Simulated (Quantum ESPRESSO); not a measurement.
## LaAg under changes of volume

One of the cells (26.579 Å³/atom); the others are scaled copies at fixed shape and fractional positions:

```
La Ag
1.0
     3.76000    0.00000    0.00000
     0.00000    3.76000    0.00000
     0.00000    0.00000    3.76000
La Ag
1 1
Cartesian
  1.8800 1.8800 1.8800
  0.0000 0.0000 0.0000
```

| Property | Result |
| --- | --- |
| Program | Quantum ESPRESSO 7.5 |
| Functional | PBE |
| Potentials or basis | SSSP 1.3 efficiency PBE |
| Cutoff | 816 eV |
| Density cutoff | 5987 eV |
| k mesh | 7 × 7 × 7 |
| Occupations | fermi-dirac, width 0.05 eV |
| Spin | no spin polarisation |

| volume (Å³/atom) | energy over the lowest point (meV/atom) | pressure (GPa) |
| --- | --- | --- |
| 24.984 | 67.66 | 7.7 |
| 25.516 | ? | ? |
| 26.047 | 27.45 | 4.6 |
| 26.579 | 14.65 | 3.2 |
| 27.110 | 6.09 | 2.0 |
| 27.642 | 1.33 | 0.9 |
| 28.173 | 0.00 | -0.1 |

What does the run at 25.516 Å³/atom give?

Energy over the lowest point 44.94 meV/atom; pressure 6.1 GPa.

Worked out: A Birch-Murnaghan fit of order 3 (a polynomial in V^(-2/3)) to the other rows has its minimum at 28.13 Å³/atom with B0 = V·E''(V) = 50 GPa and B' = 4.5. It gives 44.92 meV/atom at 25.516 Å³/atom, against the run's 44.94, and -dE/dV = 6.0 GPa, against 6.1.

Energies are extrapolated to zero smearing.

Timing: 7 timed runs behind this (PBE single point; inputs of 2 atoms) took 45 to 74 s of wall time each (median 52 s), on one thread of Arm Neoverse V2. Launch command: `OMP_NUM_THREADS=1 pw.x -in pw.in > pw.out`. The hosts were shared, so the times are rough.
